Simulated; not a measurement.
Input and command of a plane-wave DFT calculation:

```yaml
crystal:
  lattice:
    - [3.8100013907, 0.0, 0.0]
    - [-1.9050006953, 3.2995579928, 0.0]
    - [0.0, 0.0, 6.26]
  atoms:
    - { symbol: Mg, position: [0.0, 0.0, 0.0] }
    - { symbol: Br, position: [0.3213821093, 0.6579177635, 0.2453885761] }
    - { symbol: Br, position: [0.6547154426, 0.3245844301, 0.7453885761] }
basis:
  ecutwfc: 420
kpoints:
  mp_grid: { grid: [6, 6, 4] }
hamiltonian:
  xc: pbesol
scf:
  occupations: { method: gaussian, width: 0.05 }
output:
  forces: true
  stress: true
  eigenvalues: true
```

```bash
dft run input.yaml --threads 1 --pin off --max-ram 2560MiB --backend cpu --events-out ev --progress --plain --runs-dir out
```

Processor: Arm Neoverse V1, 1 thread, on a host shared with other jobs.

**Question.** Estimate time, memory and problem size.

**Answer.** About 9.9 s on 1 thread of Arm Neoverse V1, with other jobs on the host, peak memory 0.37 GiB. It solves 16 bands at 76 k points (the mesh reduced by symmetry) with about 1521 plane waves, in 6 SCF iterations.
